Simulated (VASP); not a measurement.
## PrO2 under changes of volume

One of the cells (13.244 Å³/atom); the others are scaled copies at fixed shape and fractional positions:

```xyz
3
Lattice="0.0000 2.7083 2.7083 2.7083 0.0000 2.7083 2.7083 2.7083 0.0000" Properties=species:S:1:pos:R:3 pbc="T T T"
Pr    0.0000    0.0000    0.0000
O     4.0625    4.0625    4.0625
O     1.3542    1.3542    1.3542
```

| Quantity | Value |
| --- | --- |
| Program | VASP 6.6.1 |
| Functional | PBE |
| Potentials or basis | VASP PAW PBE potentials, release 64 (Pr, O) |
| Cutoff | 520 eV |
| k mesh | 9 × 9 × 9 |
| Occupations | fermi-dirac, width 0.05 eV |
| Spin | collinear spin, ferromagnetic start |
| Starting moments | [2.0, 0.0, 0.0] μB |

| volume (Å³/atom) | energy over the lowest point (meV/atom) | pressure (GPa) |
| --- | --- | --- |
| 12.205 | ? | ? |
| 12.465 | 98.93 | 12.4 |
| 12.724 | 16.67 | 8.8 |
| 13.244 | 0.00 | 1.4 |
| 13.503 | 0.10 | -1.8 |
| 13.763 | 5.07 | -4.7 |

Q: What does the run at 12.205 Å³/atom give?

A: Energy over the lowest point 122.69 meV/atom; pressure 17.2 GPa.

The energies don't lie on one smooth curve, so no fit is given. The run at 12.465 Å³/atom lies farthest off, from a change of basis, grid or state.

Energies are extrapolated to zero smearing.

Caveats: the magnetic or orbital state may not be the lowest; without U or exact exchange the f levels are misplaced, which can close gaps and shift moments and volumes.

Cost: 6 timed runs behind this (PBE equation of state; inputs of 3 atoms) took 1.9 to 2.7 min of wall time each (median 2.5 min), on one MPI rank of Intel Xeon Platinum 8488C (Sapphire Rapids). Launch command: `mpirun -np 1 vasp_std > vasp.out`. The hosts were shared with other jobs, which can slow a run.
